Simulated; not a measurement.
## Al: the effect of functional

Al:

```
Al
1.0
     0.00000    1.99744    1.99744
     1.99744    0.00000    1.99744
     1.99744    1.99744    0.00000
Al
1
Direct
  0.00000 0.00000 0.00000
```

The cell isn't the ideal one: volume scaled by 0.96.

Alike in all runs:

```yaml
Program: an electronic-structure code
Task: single point
Potentials_or_basis: all-electron LAPW, scalar-relativistic
Basis_error_allowed: 0.001 eV/atom
k_mesh: 11 × 11 × 11
Occupations: fermi-dirac, width 0.05 eV
Spin: no spin polarisation
```

| functional | cutoff | pressure (GPa) |
| --- | --- | --- |
| LDA | 137 eV (chosen from the basis error) | ? |
| PBEsol | 136 eV (chosen from the basis error) | 1.4 |
| r2SCAN | 136 eV (chosen from the basis error) | 0.2 |

**Question.** What does the run with functional LDA give?

**Answer.** Pressure -0.6 GPa.

Time and hardware: 3 timed runs behind this took 2.2 to 4.3 s of wall time each, on one thread of AMD EPYC 7R43 (Zen 3). The hosts were shared with other jobs. The program was a development build.
